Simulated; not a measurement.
# Band alignment of van der Waals layers

Plane-wave DFT, PBE (D3 dispersion in the geometry where needed), scalar-relativistic PAW potentials, cutoff 420 eV, no spin-orbit coupling; no spin polarisation. Each layer was relaxed alone in vacuum; layers built from a prototype may never have been made or may have a lower form. Levels count down from the vacuum level.

| layer | valence top (eV) | conduction bottom (eV) |
| --- | --- | --- |
| PtSe₂ (P-3m1 as a slab) | 5.65 | 4.29 |
| SnS₂ (P-3m1 as a slab) | 6.77 | 5.19 |
| As (P-3m1 as a slab) | 5.26 | 3.71 |
| AlClO (Pmmn as a slab) | 7.86 | 1.98 |

Problem. Line the vacuum levels up. What type is each pair, where do electrons and holes collect, and what gap is left across the pair?

Solution.
| pair | type | electrons | holes | highest valence top to lowest conduction bottom (eV) |
| --- | --- | --- | --- | --- |
| PtSe₂ / SnS₂ | II (staggered) | SnS₂ | PtSe₂ | 0.46 |
| PtSe₂ / As | II (staggered) | PtSe₂ | As | 0.97 |
| PtSe₂ / AlClO | I (straddling) | PtSe₂ | PtSe₂ | 1.36 |
| SnS₂ / As | II (staggered), close call | SnS₂ | As | 0.07 |
| SnS₂ / AlClO | I (straddling) | SnS₂ | SnS₂ | 1.58 |
| As / AlClO | I (straddling) | As | As | 1.55 |

Electrons fall to the conduction band that lies deepest under vacuum, holes rise to the shallowest valence band. Type II parts the carriers (detectors, tunnel transistors once the gap left is small), type I gathers them (emitters), and in type III charge moves over until a dipole builds up, so the rule fails there. It holds best for weak coupling; no stack was computed, and quasiparticle corrections widen the gap of a free layer by about 1 eV or more, and by 2 eV or more in AlClO. A close call has an offset or a gap across the pair under 0.1 eV in size, or puts a carrier in the layer whose edges move out most (as a rule the one with the wider gap) by a margin that the corrections can undo; such pairs can change type.

Spin-orbit coupling, left out, can lift the valence top by a tenth of an eV or more in selenides, tellurides and layers of other heavy elements.

Cost: about 3.9 core-minutes for the runs cited, on Arm Neoverse V2, Intel Xeon 6975P-C (Granite Rapids) (shared hosts).